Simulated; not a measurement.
Runs of the program on ScGa3. Symmetry: Pm-3m, No. 221, cubic system. The conventional cell has a = 4.095 Å, b = 4.095 Å, c = 4.095 Å, α = 90.00°, β = 90.00°, γ = 90.00°. Ga (site symmetry 4/mmm) has 8 Ga at 2.90 Å and 4 Sc at 2.90 Å as nearest neighbours. Sc (site symmetry m-3m) has 12 Ga at 2.90 Å as nearest neighbours.

```csv
level,gap on the mesh (eV),pressure (GPa),relaxed volume (Å³/atom)
r2SCAN+D4,none,0.0,16.58
r2SCAN+D3(BJ),none,0.0,16.49
r2SCAN,none,0.0,16.87
r2SCAN+rVV10,none,0.0,(a)
r2SCAN+D3(BJ)-ATM,none,0.0,(b)
```

Alike in all rows: task relaxation of cell and atoms; potentials or basis built-in PAW; no spin polarisation; cell relaxed; k mesh 7 × 7 × 7; cutoff (eV) 500; smearing fermi-dirac 0.05 eV.

**Question.** Estimate the missing entries.

**Answer.** (a) 16.65; (b) 16.60.

Caveats: the plane-wave basis is chosen anew once the cell has moved, so the energies of steps on either side of that aren't comparable; the PAW data sets come from PBE, with cores solved anew for the run's functional, which leaves a small shift of forces and pressure; pairwise dispersion overbinds metals, which lowers pressure and volume (some runs); the dispersion damping was fitted for another functional or another form of the correction (some runs).

A k mesh can miss the band edges, and the runs leave out spin-orbit coupling on Ga.

A gap of «none» marks a metal or a gap under the smearing width.

Cost: 5 timed runs behind this (inputs of 4 atoms) took 10 to 23 s of wall time each (median 12 s), on 2 threads of Intel Xeon Platinum 8488C (Sapphire Rapids). Of these: r2SCAN cell relaxation, 10 s; r2SCAN+D3(BJ) cell relaxation, 10 s; r2SCAN+D4 cell relaxation, 13 s. This isn't a like-for-like benchmark. The hosts were shared with other jobs. The program was a development build.
